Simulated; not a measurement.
# SnI4 (Pa-3): seeking the equilibrium cell, part 2 of 2

Aim: the volume at which the pressure of SnI4 (Pa-3) vanishes.

DFT PBE, scalar-relativistic, plane waves, PAW. Earlier steps stand in the parts before. The runs add the D3(BJ) dispersion term to the functional named.

## Step 3: The same volume, run 2

input.yaml reads:

```yaml
crystal:
  lattice:
    - [12.0775335348, 0.0, 0.0]
    - [0.0, 12.0775335348, 0.0]
    - [0.0, 0.0, 12.0775335348]
  atoms:
    - { symbol: Sn, position: [0.1274031677, 0.1274031677, 0.1274031677] }
    - { symbol: Sn, position: [0.3725968323, 0.8725968323, 0.6274031677] }
    - { symbol: Sn, position: [0.6274031677, 0.3725968323, 0.8725968323] }
    - { symbol: Sn, position: [0.8725968323, 0.6274031677, 0.3725968323] }
    - { symbol: Sn, position: [0.8725968323, 0.8725968323, 0.8725968323] }
    - { symbol: Sn, position: [0.6274031677, 0.1274031677, 0.3725968323] }
    - { symbol: Sn, position: [0.3725968323, 0.6274031677, 0.1274031677] }
    - { symbol: Sn, position: [0.1274031677, 0.3725968323, 0.6274031677] }
    - { symbol: I, position: [0.2565537739, 0.2565537739, 0.2565537739] }
    - { symbol: I, position: [0.2434462261, 0.7434462261, 0.7565537739] }
    - { symbol: I, position: [0.7565537739, 0.2434462261, 0.7434462261] }
    - { symbol: I, position: [0.7434462261, 0.7565537739, 0.2434462261] }
    - { symbol: I, position: [0.7434462261, 0.7434462261, 0.7434462261] }
    - { symbol: I, position: [0.7565537739, 0.2565537739, 0.2434462261] }
    - { symbol: I, position: [0.2434462261, 0.7565537739, 0.2565537739] }
    - { symbol: I, position: [0.2565537739, 0.2434462261, 0.7565537739] }
    - { symbol: I, position: [0.0013830099, -0.0044239579, 0.2579497594] }
    - { symbol: I, position: [0.2579497594, 0.0013830099, -0.0044239579] }
    - { symbol: I, position: [-0.0044239579, 0.2579497594, 0.0013830099] }
    - { symbol: I, position: [0.5044239579, 0.7420502406, 0.5013830099] }
    - { symbol: I, position: [0.7579497594, 0.4986169901, 1.0044239579] }
    - { symbol: I, position: [1.0044239579, 0.7579497594, 0.4986169901] }
    - { symbol: I, position: [0.2420502406, 0.9986169901, 0.4955760421] }
    - { symbol: I, position: [0.7420502406, 0.5013830099, 0.5044239579] }
    - { symbol: I, position: [0.4955760421, 0.2420502406, 0.9986169901] }
    - { symbol: I, position: [0.5013830099, 0.5044239579, 0.7420502406] }
    - { symbol: I, position: [0.9986169901, 0.4955760421, 0.2420502406] }
    - { symbol: I, position: [0.4986169901, 1.0044239579, 0.7579497594] }
    - { symbol: I, position: [0.9986169901, 1.0044239579, 0.7420502406] }
    - { symbol: I, position: [0.7420502406, 0.9986169901, 1.0044239579] }
    - { symbol: I, position: [1.0044239579, 0.7420502406, 0.9986169901] }
    - { symbol: I, position: [0.4955760421, 0.2579497594, 0.4986169901] }
    - { symbol: I, position: [0.2420502406, 0.5013830099, -0.0044239579] }
    - { symbol: I, position: [-0.0044239579, 0.2420502406, 0.5013830099] }
    - { symbol: I, position: [0.7579497594, 0.0013830099, 0.5044239579] }
    - { symbol: I, position: [0.2579497594, 0.4986169901, 0.4955760421] }
    - { symbol: I, position: [0.5044239579, 0.7579497594, 0.0013830099] }
    - { symbol: I, position: [0.4986169901, 0.4955760421, 0.2579497594] }
    - { symbol: I, position: [0.0013830099, 0.5044239579, 0.7579497594] }
    - { symbol: I, position: [0.5013830099, -0.0044239579, 0.2420502406] }
basis:
  ecutwfc: 420
  ecutrho_ratio: 4
kpoints:
  mp_grid: { grid: [2, 2, 2] }
hamiltonian:
  xc: pbe
  dispersion: d3bj
  pseudopotentials: { kind: paw, frozen_core: stored }
scf:
  occupations: { method: gaussian, width: 0.05 }
output:
  forces: true
  stress: true
  eigenvalues: true
relax:
  f_tol: 0.01
  max_steps: 30
  cell: { stress_tol: 0.04 }
```

The run is started by

```sh
$ dft run input.yaml --threads 8 --pin off --max-ram 22528MiB --backend cpu --events-out ev --progress --plain --runs-dir out
```

What it wrote:

```text
Warning: RAYON_NUM_THREADS=8 ignored (pool sized by the plan → 8); use --threads N
Engine: dft, x86_64-unknown-linux-gnu
Pseudopotentials: kind: paw
Pseudopotential: Sn, paw, valence charge 14, recommended cutoff 420 eV (normal), Sn.paw
Pseudopotential: I, paw, valence charge 17, recommended cutoff 420 eV (normal), I.paw
Functional definition: PBE
  parameter kappa = 0.804
  parameter beta = 0.06672455060314922
  exchange = pbe_x(kappa = kappa, mu = beta*pi^2/3)
  correlation = pbe_c(beta = beta)
Crystal: 40 atoms, lattice volume = 1761.711 Å³
Basis set: ecut = 420 eV, 34457 PW (Γ), exchange–correlation on 162×162×162 points (8 copies of the dense FFT grid, shifted against one another)
Bands: 394, of which v1, the nominal top of the filled ones, is band 328 counted from 1 (327 counted from 0)
Symmetry: 24 space group operations
Space group: Pa-3 (ITA 205), of the structure as read, at distance tolerance 1.2e-4 Å
k-points: 4 of 8
Non-local potential: Sn, projectors of the file, l = 0: 2, l = 1: 2, l = 2: 2, l = 3: 2
Non-local potential: I, projectors of the file, l = 0: 2, l = 1: 2, l = 2: 2, l = 3: 2
PAW form: soft (Blöchl's): semilocal exchange-correlation on the pseudo side does not see the compensation charge
PAW one-centre angular grid: Sn, 590 points (default); XC on 64 Gauss nodes
PAW one-centre angular grid: I, 590 points (default); XC on 64 Gauss nodes
Initial density: superposition of atomic densities (neutral atoms: chi_scale 0, normalization atom), corrected by the library's trained network
Initial wavefunctions: pseudopotential atomic-orbital guess
Functional: x = pbe(κ = 0.804, μ = 0.2195149727645171), c = pbe(β = 0.06672455060314922)
SCF iter   1: F=—  HF=-288631.444082 eV  |F-HF|=—  |Δ(HF+E_count)|=         —  Δρ=6.83e-4  dr2=7.75e-3  ethr=1.77e-3  ⟨swp⟩=6.5  Hψ=6187  notcnv=0  defer=160
preconditioner: auto → Resta (q_TF=auto, 2.314 Å⁻¹)  ε∞=3.1  [insulator: Δε(μ)=1.698 eV  Ē_g=9.670 eV  σ=0.050 eV  W_gap=1.00  n_scr=364 (ndim 8)  ℏωp=14.2 eV  f_vac=0.110  D(μ)=0.00/eV (n_scr^D=0)  ε∞_Penn≈3.1]
SCF iter   2: F=—  HF=-288631.431044 eV  |F-HF|=—  |Δ(HF+E_count)|=   1.30e-2  Δρ=4.31e-4  dr2=2.53e-3  ethr=1.18e-6  ⟨swp⟩=3.0  Hψ=3800  notcnv=0  defer=186
SCF iter   3: F=—  HF=-288631.432713 eV  |F-HF|=—  |Δ(HF+E_count)|=   1.67e-3  Δρ=2.01e-4  dr2=5.00e-4  ethr=3.85e-7  ⟨swp⟩=2.0  Hψ=2016  notcnv=0  defer=186
SCF iter   4: F=—  HF=-288631.433831 eV  |F-HF|=—  |Δ(HF+E_count)|=   1.12e-3  Δρ=5.08e-5  dr2=4.83e-5  ethr=7.63e-8  ⟨swp⟩=2.0  Hψ=2016  notcnv=0  defer=186
SCF iter   5: F=—  HF=-288631.434826 eV  |F-HF|=—  |Δ(HF+E_count)|=   9.95e-4  Δρ=2.16e-5  dr2=1.34e-5  ethr=7.37e-9  ⟨swp⟩=2.0  Hψ=2016  notcnv=0  defer=186
SCF iter   6: F=—  HF=-288631.434826 eV  |F-HF|=—  |Δ(HF+E_count)|=   4.71e-8  Δρ=6.41e-6  dr2=7.40e-7  ethr=2.04e-9  ⟨swp⟩=3.0  Hψ=2656  notcnv=0  defer=186
SCF iter   7: F=-288631.434826 eV  HF=-288631.434826 eV  |F-HF|=3.75e-8  |Δ(HF+E_count)|=   4.06e-7  Δρ=1.16e-6  dr2=3.64e-8  ethr=1.52e-11  ⟨swp⟩=16.2  Hψ=11103  notcnv=0
SCF 1 converged in 7 iterations: F = -288631.434826 eV  dr2 = 3.64e-8
relax step   1: F+E_penalty+E_count = -288631.43482607 eV  Δ(F+E_penalty+E_count) = +0.000e0 eV  max|allowed force component| = 6.204e-3 eV/Å  Δτ_max = 0.0000 Å  P = -0.005 GPa  Ω = 1761.711 Å³  (7 SCF iters, dr2 threshold 1.00e-7 eV, accepted)
[... 4 lines left out ...]
eigensolver tolerance schedule: the retry pair's looser diagonalisation over-reported the residual by 13500.21 of it (diagonalisation noise at an unbounded share of the residual, at the tolerance the schedule requests for it); recorded, not acted on — ethr = c·dr2/N_el stays at c = 1.0e-1
[... 7 lines left out ...]
SCF 2 converged in 7 iterations: F = -288631.434826 eV  dr2 = 2.47e-11
relax step   2: F+E_penalty+E_count = -288631.43482609 eV  Δ(F+E_penalty+E_count) = -1.903e-8 eV  max|allowed force component| = 6.205e-3 eV/Å  Δτ_max = 0.0000 Å  P = -0.005 GPa  Ω = 1761.711 Å³  stress off target by 5.05e-3 GPa  SCF on the basis re-selected at this cell (its energy is not comparable with the rows above)  (7 SCF iters)
[... 1 line left out ...]
SCF converged after 7 iterations
Free energy (F): -288631.434826 eV
Harris-Foulkes:  -288631.434826 eV  (|F-HF|=1.16e-10)
Internal energy: -288631.434826 eV  (E = F + TS)
E sigma→0 (E₀):  -288631.434826 eV
Fermi energy:    4.827218 eV
--- Per-component energies (eV) ---
  E_band       = -14215.514944
  E_kinetic    = 7519.284154
  E_local      = -78743.601250  (includes V_loc(G=0)·N_el)
  E_nonlocal   = -3167.320581
  E_hartree    = 40606.657293
  E_xc         = -7133.268416
  E_vxc        = -4850.302926  (∫ρ·V_xc dr)
  E_paw        = -187222.841705  (= ΣΔE_a)
  E_vpaw       = -16186.888648  (= ΣTr[D̂ρ^β])
  E_aug_tail   = -0.000209  (compensation charges beyond the density's cutoff)
  E_ewald      = -60479.158037
  E_disp       = -11.186075  (pairwise vdW)
  E_smearing   = -0.000000  (= −TS)
  E_closure    = -0.000000  (closes the sum)
  Σ components = -288631.434826   (vs F -288631.434826, Δ=0.00e0)
--- Forces (eV/Å), atoms counted from 1 ---
  atom   1  Sn    -0.00620475    -0.00620475    -0.00620475
  atom   2  Sn     0.00620475     0.00620475    -0.00620475
  atom   3  Sn    -0.00620475     0.00620475     0.00620475
  atom   4  Sn     0.00620475    -0.00620475     0.00620475
  atom   5  Sn     0.00620475     0.00620475     0.00620475
  atom   6  Sn    -0.00620475    -0.00620475     0.00620475
  atom   7  Sn     0.00620475    -0.00620475    -0.00620475
  atom   8  Sn    -0.00620475     0.00620475    -0.00620475
  atom   9  I      0.00476701     0.00476701     0.00476701
  atom  10  I     -0.00476701    -0.00476701     0.00476701
  atom  11  I      0.00476701    -0.00476701    -0.00476701
  atom  12  I     -0.00476701     0.00476701    -0.00476701
  atom  13  I     -0.00476701    -0.00476701    -0.00476701
  atom  14  I      0.00476701     0.00476701    -0.00476701
  atom  15  I     -0.00476701     0.00476701     0.00476701
  atom  16  I      0.00476701    -0.00476701     0.00476701
  atom  17  I      0.00190780     0.00272923    -0.00063301
  atom  18  I     -0.00063301     0.00190780     0.00272923
  atom  19  I      0.00272923    -0.00063301     0.00190780
  atom  20  I     -0.00272923     0.00063301     0.00190780
  atom  21  I     -0.00063301    -0.00190780    -0.00272923
  atom  22  I     -0.00272923    -0.00063301    -0.00190780
  atom  23  I      0.00063301    -0.00190780     0.00272923
  atom  24  I      0.00063301     0.00190780    -0.00272923
  atom  25  I      0.00272923     0.00063301    -0.00190780
  atom  26  I      0.00190780    -0.00272923     0.00063301
  atom  27  I     -0.00190780     0.00272923     0.00063301
  atom  28  I     -0.00190780    -0.00272923    -0.00063301
  atom  29  I     -0.00190780    -0.00272923     0.00063301
  atom  30  I      0.00063301    -0.00190780    -0.00272923
  atom  31  I     -0.00272923     0.00063301    -0.00190780
  atom  32  I      0.00272923    -0.00063301    -0.00190780
  atom  33  I      0.00063301     0.00190780     0.00272923
  atom  34  I      0.00272923     0.00063301     0.00190780
  atom  35  I     -0.00063301     0.00190780    -0.00272923
  atom  36  I     -0.00063301    -0.00190780     0.00272923
  atom  37  I     -0.00272923    -0.00063301     0.00190780
  atom  38  I     -0.00190780     0.00272923    -0.00063301
  atom  39  I      0.00190780    -0.00272923    -0.00063301
  atom  40  I      0.00190780     0.00272923     0.00063301
  max |Σ_I F_I| component: 4.01e-18 eV/Å
--- Stress (GPa, compression-positive) ---
       -0.005049       0.000000       0.000000
        0.000000      -0.005049       0.000000
        0.000000       0.000000      -0.005049
  P = ⅓ Tr σ = -0.0050 GPa (-0.050 kbar)
--- Band table (eV) ---
[... 4 lines left out ...]
--- Relaxed structure (1 steps of the walk, 1 accepted, 1 SCFs on fresh bases) ---
  F+E_penalty+E_count = -288631.43482609 eV   max|allowed force component| = 6.205e-3 eV/Å   (the final SCF, on the basis selected at the relaxed cell)
  cell:  # Å, volume = 1761.7114 Å³
    - [12.0775335348, 0.0, 0.0]
    - [0.0, 12.0775335348, 0.0]
    - [0.0, 0.0, 12.0775335348]
  atoms:
    - { symbol: Sn, position: [0.1274031677, 0.1274031677, 0.1274031677] }
    - { symbol: Sn, position: [0.3725968323, 0.8725968322999998, 0.6274031676999999] }
    - { symbol: Sn, position: [0.6274031676999999, 0.3725968323, 0.8725968322999998] }
    - { symbol: Sn, position: [0.8725968322999998, 0.6274031676999999, 0.3725968323] }
    - { symbol: Sn, position: [0.8725968322999998, 0.8725968322999998, 0.8725968322999998] }
    - { symbol: Sn, position: [0.6274031676999999, 0.1274031677, 0.3725968323] }
    - { symbol: Sn, position: [0.3725968323, 0.6274031676999999, 0.1274031677] }
    - { symbol: Sn, position: [0.1274031677, 0.3725968323, 0.6274031676999999] }
    - { symbol: I, position: [0.25655377389999995, 0.25655377389999995, 0.25655377389999995] }
    - { symbol: I, position: [0.2434462261, 0.7434462260999999, 0.7565537739] }
    - { symbol: I, position: [0.7565537739, 0.2434462261, 0.7434462260999999] }
    - { symbol: I, position: [0.7434462260999999, 0.7565537739, 0.2434462261] }
    - { symbol: I, position: [0.7434462260999999, 0.7434462260999999, 0.7434462260999999] }
    - { symbol: I, position: [0.7565537739, 0.25655377389999995, 0.2434462261] }
    - { symbol: I, position: [0.2434462261, 0.7565537739, 0.25655377389999995] }
    - { symbol: I, position: [0.25655377389999995, 0.2434462261, 0.7565537739] }
    - { symbol: I, position: [0.0013830098999999998, -0.004423957899999999, 0.2579497593999999] }
    - { symbol: I, position: [0.2579497593999999, 0.0013830098999999998, -0.004423957899999999] }
    - { symbol: I, position: [-0.004423957899999999, 0.2579497593999999, 0.0013830098999999998] }
    - { symbol: I, position: [0.5044239579, 0.7420502406, 0.5013830099] }
    - { symbol: I, position: [0.7579497593999999, 0.49861699009999993, 1.0044239579] }
    - { symbol: I, position: [1.0044239579, 0.7579497593999999, 0.49861699009999993] }
    - { symbol: I, position: [0.24205024059999997, 0.9986169900999999, 0.49557604209999995] }
    - { symbol: I, position: [0.7420502406, 0.5013830099, 0.5044239579] }
    - { symbol: I, position: [0.49557604209999995, 0.24205024059999997, 0.9986169900999999] }
    - { symbol: I, position: [0.5013830099, 0.5044239579, 0.7420502406] }
    - { symbol: I, position: [0.9986169900999999, 0.49557604209999995, 0.24205024059999997] }
    - { symbol: I, position: [0.49861699009999993, 1.0044239579, 0.7579497593999999] }
    - { symbol: I, position: [0.9986169900999999, 1.0044239579, 0.7420502406] }
    - { symbol: I, position: [0.7420502406, 0.9986169900999999, 1.0044239579] }
    - { symbol: I, position: [1.0044239579, 0.7420502406, 0.9986169900999999] }
    - { symbol: I, position: [0.49557604209999995, 0.2579497593999999, 0.49861699009999993] }
    - { symbol: I, position: [0.24205024059999997, 0.5013830099, -0.004423957899999999] }
    - { symbol: I, position: [-0.004423957899999999, 0.24205024059999997, 0.5013830099] }
    - { symbol: I, position: [0.7579497593999999, 0.0013830098999999998, 0.5044239579] }
    - { symbol: I, position: [0.2579497593999999, 0.49861699009999993, 0.49557604209999995] }
    - { symbol: I, position: [0.5044239579, 0.7579497593999999, 0.0013830098999999998] }
    - { symbol: I, position: [0.49861699009999993, 0.49557604209999995, 0.2579497593999999] }
    - { symbol: I, position: [0.0013830098999999998, 0.5044239579, 0.7579497593999999] }
    - { symbol: I, position: [0.5013830099, -0.004423957899999999, 0.24205024059999997] }
```

Run time: 2.6 min. Hardware: 8 threads of Intel Xeon at 2.50GHz (Skylake/Cascade Lake), shared host; peak memory 11 GiB.

How the relaxation went:

```tsv
step	energy from step 1 (meV/atom)	largest force component (eV/Å)	pressure (GPa)	volume (Å³/atom)
1	0.0	0.006	-0.01	44.043
2	0.0	0.006	-0.01	44.043
```

Step 1 is the start. Step 2 repeats the geometry before it on a plane-wave basis chosen anew for the final cell, which leaves the energy as it was.

Read off: volume 44.043 Å³/atom, pressure -0.01 GPa, gap on the mesh 1.70 eV.

## Step 4: The runs together

```tsv
run	functional	volume (Å³/atom)	pressure (GPa)	energy from the first of its functional (meV/atom)	k mesh
1	PBE	44.043	-0.01	0.0	2×2×2
2	PBE	44.043	-0.01	0.0	2×2×2
```

## Step 5: Outcome

The summary covers parts 1 to 2. Changes of volume or cell count from the first structure of part 1.

| quantity | value |
| --- | --- |
| volume | 44.043 Å³/atom |
| pressure | -0.01 GPa |
| conventional cell | a = 12.078 Å, b = 12.078 Å, c = 12.078 Å, α = 90.00°, β = 90.00°, γ = 90.00° |
| gap on the mesh | 1.70 eV |

**Reading.** The volume went from 50.20 to 44.04 Å³/atom (-12.3 %), where 0.01 GPa is left.

These are semilocal Kohn-Sham gaps, which aren't the measured quantity. Such gaps usually fall short of the measured ones; spin-orbit coupling, left out here, narrows gaps with I, so the two errors partly cancel.
